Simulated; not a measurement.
The system is KCaF3.

```
Ca K F
1.0
     4.48173    0.00000    0.00000
     0.00000    4.48173    0.00000
     0.00000    0.00000    4.48173
Ca K F
1 1 3
Direct
  0.00000 0.00000 0.00000
  0.50000 0.50000 0.50000
  0.50000 0.00000 0.00000
  0.00000 0.00000 0.50000
  0.00000 0.50000 0.00000
```

The cell comes from a database or a generator and needn't be the stable form of this composition.

```yaml
Program: an electronic-structure code
Task: relaxation of cell and atoms
Functional: LDA
Potentials_or_basis: built-in PAW
Cutoff: "420 eV (not typed: the program's choice for these potentials)"
k_mesh: 6 × 6 × 6
Occupations: fermi-dirac, width 0.05 eV
Spin: no spin polarisation
```

At the start: volume 18.00 Å³/atom.

Where does the relaxation end?

It ends after 7 steps and the volume is 16.14 Å³/atom (-10.4 %); space group Pm-3m (No. 221, to 0.05 Å).

Step by step:
| step | energy change (eV) | largest force (eV/Å) | volume (Å³) |
| --- | --- | --- | --- |
| 1 | 0.0000 | 0.0000 | 90.02 |
| 2 | -0.1807 | 0.0000 | 82.61 |
| 3 | -0.1907 | 0.0000 | 81.09 |
| 4 | -0.1899 | 0.0000 | 81.29 |
| 5 | -0.1719 | 0.0000 | 81.29 |
| 6 | -0.1752 | 0.0000 | 80.68 |
| 7 | -0.1724 | 0.0000 | 80.68 |

Final structure:
```yaml
crystal:
  lattice:
    - [4.32095, 0.00000, 0.00000]
    - [0.00000, 4.32095, 0.00000]
    - [0.00000, 0.00000, 4.32095]
  atoms:
    - { symbol: Ca, position: [0.00000, 0.00000, 0.00000] }
    - { symbol: K, position: [0.50000, 0.50000, 0.50000] }
    - { symbol: F, position: [0.50000, 0.00000, 0.00000] }
    - { symbol: F, position: [0.00000, 0.00000, 0.50000] }
    - { symbol: F, position: [0.00000, 0.50000, 0.00000] }
```

Caveat: the plane-wave basis is chosen anew once the cell has moved, so the energies of steps on either side of that aren't comparable; the pressure holds a Pulay correction of +0.6 GPa for the finite cutoff; the PAW data sets come from PBE, with cores solved anew for the run's functional, which leaves a small shift of forces and pressure.

The LDA cell relaxation behind this (5 atoms in its input) needed 6.3 s of wall time on 2 threads of Intel Xeon Platinum 8488C (Sapphire Rapids), with a peak memory of 0.43 GiB. Launch command: `dft run input.yaml --threads 2 --pin off --max-ram 5632MiB --backend cpu --events-out ev --progress --plain --runs-dir out`. The host was shared with other jobs. The program was a development build.
